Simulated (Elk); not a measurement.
# LiO (P4/mmm) in Elk: reference runs, part 3 of 3

Elk 11.2.3 (patched build). Earlier steps stand in the parts before.

## Step 5: Single point, PBE (atoms moved at random, drawn with an rms of 0.05 Å)

Contents of elk.in:

```
tasks
  0

xctype
  20

rgkmax
  10.0

gmaxvr
  20.0

lmaxapw
  10

lmaxo
  10

nrmtscf
  1.5

nxlo
  2

lorbcnd
  .true.

nempty
  8

epspot
  1e-06

epsengy
  1e-05

maxscl
  120

stype
  3

swidth
  0.001837466

tforce
  .true.

sppath
  './'

avec
  5.04860365291 0.00000000000 0.00000000000
  0.00000000000 5.04860365291 0.00000000000
  0.00000000000 0.00000000000 4.02867311002

atoms
  2
  'O.in'
  1
  0.5025760000 0.4870040000 0.4942330000   0.000 0.000 0.000
  'Li.in'
  1
  0.0144600000 0.0163860000 -0.0179770000   0.000 0.000 0.000

ngridk
  10 10 12
```

Contents of O.in:

```
 'O'                                        : spsymb
 'oxygen'                                   : spname
  -8.00000                                  : spzn
   29165.12205                              : spmass
  0.707107E-06    1.8000    30.4661    300    : rminsp, rmt, rmaxsp, nrmt
   4                                        : nstsp
   1   0   1   2.00000  T                   : nsp, lsp, ksp, occsp, spcore
   2   0   1   2.00000  F
   2   1   1   2.00000  F
   2   1   2   2.00000  F
   1                                        : apword
    0.1500   0  F                           : apwe0, apwdm, apwve
   0                                        : nlx
   3                                        : nlorb
   0   2                                    : lorbl, lorbord
    0.1500   0  F                           : lorbe0, lorbdm, lorbve
    0.1500   1  F
   1   2                                    : lorbl, lorbord
    0.1500   0  F                           : lorbe0, lorbdm, lorbve
    0.1500   1  F
   0   2                                    : lorbl, lorbord
    0.1500   0  F                           : lorbe0, lorbdm, lorbve
   -0.8727   0  T
```

Contents of Li.in:

```
 'Li'                                       : spsymb
 'lithium'                                  : spname
  -3.00000                                  : spzn
   12652.66898                              : spmass
  0.115470E-05    1.8000    55.0825    300    : rminsp, rmt, rmaxsp, nrmt
   2                                        : nstsp
   1   0   1   2.00000  F                   : nsp, lsp, ksp, occsp, spcore
   2   0   1   1.00000  F
   1                                        : apword
    0.1500   0  F                           : apwe0, apwdm, apwve
   0                                        : nlx
   3                                        : nlorb
   0   2                                    : lorbl, lorbord
    0.1500   0  F                           : lorbe0, lorbdm, lorbve
    0.1500   1  F
   1   2                                    : lorbl, lorbord
    0.1500   0  F                           : lorbe0, lorbdm, lorbve
    0.1500   1  F
   0   2                                    : lorbl, lorbord
    0.1500   0  F                           : lorbe0, lorbdm, lorbve
   -1.8784   0  T
```

Potentials or basis: APW+lo converged.

Launch:

```
$ OMP_NUM_THREADS=2 elk
```

INFO.OUT:

```text
┌─────────────────────────┐
│ Elk code version 11.2.3 │
└─────────────────────────┘

All units are atomic (Hartree, Bohr, etc.)

┌─────────────────────────────────────────────────┐
│ Ground-state run starting from atomic densities │
└─────────────────────────────────────────────────┘

Lattice vectors :
   5.048603653       0.000000000       0.000000000
   0.000000000       5.048603653       0.000000000
   0.000000000       0.000000000       4.028673110

Reciprocal lattice vectors :
   1.244539231       0.000000000       0.000000000
   0.000000000       1.244539231       0.000000000
   0.000000000       0.000000000       1.559616562

Unit cell volume      :    102.6844270
Brillouin zone volume :    2.415655622

Muffin-tin inner radius fraction :   0.1000000000E-01

Nuclei treated as point charges

Species : 1 (O)
 parameters loaded from : O.in
 name : oxygen
 nuclear charge    :   -8.000000000
 electronic charge :    8.000000000
 atomic mass :    29165.12205
 muffin-tin radius :    1.800000000
 number of radial points in muffin-tin :    449
 inner part over the whole radius :   0.9710419873E-02
 number on inner part of muffin-tin    :    312
 approximate nuclear radius :   0.5115538663E-04
 number of mesh points to nuclear radius :    140
 atomic positions (lattice), magnetic fields (Cartesian) :
  1 :   0.00000000  0.00000000  0.00000000    0.00000000  0.00000000  0.00000000

Species : 2 (Li)
 parameters loaded from : Li.in
 name : lithium
 nuclear charge    :   -3.000000000
 electronic charge :    3.000000000
 atomic mass :    12652.66898
 muffin-tin radius :    1.800000000
 number of radial points in muffin-tin :    449
 inner part over the whole radius :   0.9897013335E-02
 number on inner part of muffin-tin    :    308
 approximate nuclear radius :   0.4000070961E-04
 number of mesh points to nuclear radius :    122
 atomic positions (lattice), magnetic fields (Cartesian) :
  1 :   0.51188400  0.52938200  0.48779000    0.00000000  0.00000000  0.00000000

Total number of atoms per unit cell :    2
[... 129 lines left out ...]
 total energy                :     -83.374874968681
[... 9 lines left out ...]
Charges :
 core                        :    2.000000000
 valence                     :    9.000000000
 interstitial                :    1.278734681
 muffin-tins (core leakage)
  species : 1 (O)
   atom 1                    :    7.547733306     ( -0.9510175909E-06)
  species : 2 (Li)
   atom 1                    :    2.173532013     (   0.000000000    )
 total in muffin-tins        :    9.721265319
 total calculated charge     :    11.00000111
 total charge                :    11.00000000
 error                       :   0.1109393429E-05

RMS change in Kohn-Sham potential (target) :    9.754838285     (  0.1000000000E-05)
Absolute change in total energy (target)   :   0.4251187018     (  0.1000000000E-04)

[... 12 loops left out; their totals and residuals stand in TOTENERGY.OUT and RMSDVS.OUT ...]

┌──────────────────┐
│ Loop number : 15 │
└──────────────────┘

Energies :
 Fermi                       :     0.88514486553874E-01
 sum of occupied eigenvalues :     -41.053146558287
 electron kinetic            :      82.579727872391
 core electron kinetic       :      58.300887208089
 Coulomb                     :     -154.95955365492
 Coulomb potential           :     -110.26561264147
 nuclear-nuclear             :     -26.035373208918
 electron-nuclear            :     -148.39416415849
 Madelung                    :     -99.826747334188
 xc potential                :     -13.367261789211
 exchange                    :     -10.049078054609
 correlation                 :    -0.35289297810899
 electron entropic           :    -0.34100802589435E-03
 total energy                :     -82.782137823275
[... 9 lines left out ...]
Charges :
 core                        :    2.000000000
 valence                     :    9.000000000
 interstitial                :    1.330354915
 muffin-tins (core leakage)
  species : 1 (O)
   atom 1                    :    7.471701280     ( -0.9507870846E-06)
  species : 2 (Li)
   atom 1                    :    2.197943805     (   0.000000000    )
 total in muffin-tins        :    9.669645085
 total calculated charge     :    11.00000116
 total charge                :    11.00000000
 error                       :   0.1163547973E-05

RMS change in Kohn-Sham potential (target) :   0.1635885111E-06 (  0.1000000000E-05)
Absolute change in total energy (target)   :   0.2729688532E-05 (  0.1000000000E-04)

Convergence targets achieved

┌──────────────────┐
│ Loop number : 16 │
└──────────────────┘

Energies :
 Fermi                       :     0.88514498514513E-01
 sum of occupied eigenvalues :     -41.053146337619
 electron kinetic            :      82.579728005116
 core electron kinetic       :      58.300887229403
 Coulomb                     :     -154.95955364167
 Coulomb potential           :     -110.26561262717
 nuclear-nuclear             :     -26.035373208918
 electron-nuclear            :     -148.39416413857
 Madelung                    :     -99.826747328081
 xc potential                :     -13.367261715568
 exchange                    :     -10.049078045099
 correlation                 :    -0.35289297927975
 electron entropic           :    -0.34100822047843E-03
 total energy                :     -82.782137669148
[... 9 lines left out ...]
Charges :
 core                        :    2.000000000
 valence                     :    9.000000000
 interstitial                :    1.330354913
 muffin-tins (core leakage)
  species : 1 (O)
   atom 1                    :    7.471701280     ( -0.9507870957E-06)
  species : 2 (Li)
   atom 1                    :    2.197943807     (   0.000000000    )
 total in muffin-tins        :    9.669645087
 total calculated charge     :    11.00000116
 total charge                :    11.00000000
 error                       :   0.1163548600E-05

┌──────────────────────────────┐
│ Self-consistent loop stopped │
└──────────────────────────────┘

Wrote STATE.OUT

Warning : forces can be off the total's slope at a low rgkmax or by a GGA

Forces :
 species :    1 (O)
  atom :    1
   Hellmann-Feynman          :     0.00434577    0.01056382   -0.00033999
   IBS                       :    -0.00338986   -0.00834628   -0.00015674
   total force               :     0.00095591    0.00221753   -0.00049673
   total magnitude           :     0.00246535
 species :    2 (Li)
  atom :    1
   Hellmann-Feynman          :    -0.00103914   -0.00241476    0.00052474
   IBS                       :     0.00008323    0.00019723   -0.00002801
   total force               :    -0.00095591   -0.00221753    0.00049673
   total magnitude           :     0.00246535
```

EQATOMS.OUT:

```text
Species :    1 (O)
 atom    1 is equivalent to atom(s)
   1

Species :    2 (Li)
 atom    1 is equivalent to atom(s)
   1
```

Run time: 35 min. Hardware: 2 threads of Arm Neoverse V2, shared host; peak memory 0.4 GiB.

Results:

```
Free energy                          : -2252.6167 eV
Largest force                        : 0.127 eV/Å
Band gap on the k mesh               : none (metal or under the smearing width)
Density of states at the Fermi level : 1.11 states/eV per cell
```

Forces in eV/Å, atoms in the order of the input:
```
O    0.049  0.114 -0.026
Li  -0.049 -0.114  0.026
```

Levels at points of the mesh, in eV from the Fermi level:
```csv
k point,band 2,band 3,band 4,band 5,band 6,band 7
"(0.00, 0.00, 0.00)",-18.35,-1.33,-1.31,1.83,8.46,14.70
"(0.50, 0.00, 0.00)",-17.82,-4.62,-0.72,2.05,9.45,14.09
"(0.00, 0.50, 0.00)",-17.82,-4.62,-0.72,2.05,9.41,14.31
"(0.50, 0.50, 0.00)",-17.04,-4.53,-4.52,2.21,11.18,14.32
"(0.00, 0.00, 0.50)",-15.97,-5.38,0.24,0.24,8.61,16.46
"(0.50, 0.00, 0.50)",-15.27,-5.06,-2.94,0.55,12.31,12.92
"(0.00, 0.50, 0.50)",-15.27,-5.05,-2.93,0.55,12.28,12.83
"(0.50, 0.50, 0.50)",-14.72,-4.18,-1.80,-1.78,9.03,10.46
```

Caveat: an odd number of electrons without spin polarisation forces a metal; a magnetic or distorted state may lie lower; forces at this basis size can be off by some per cent.
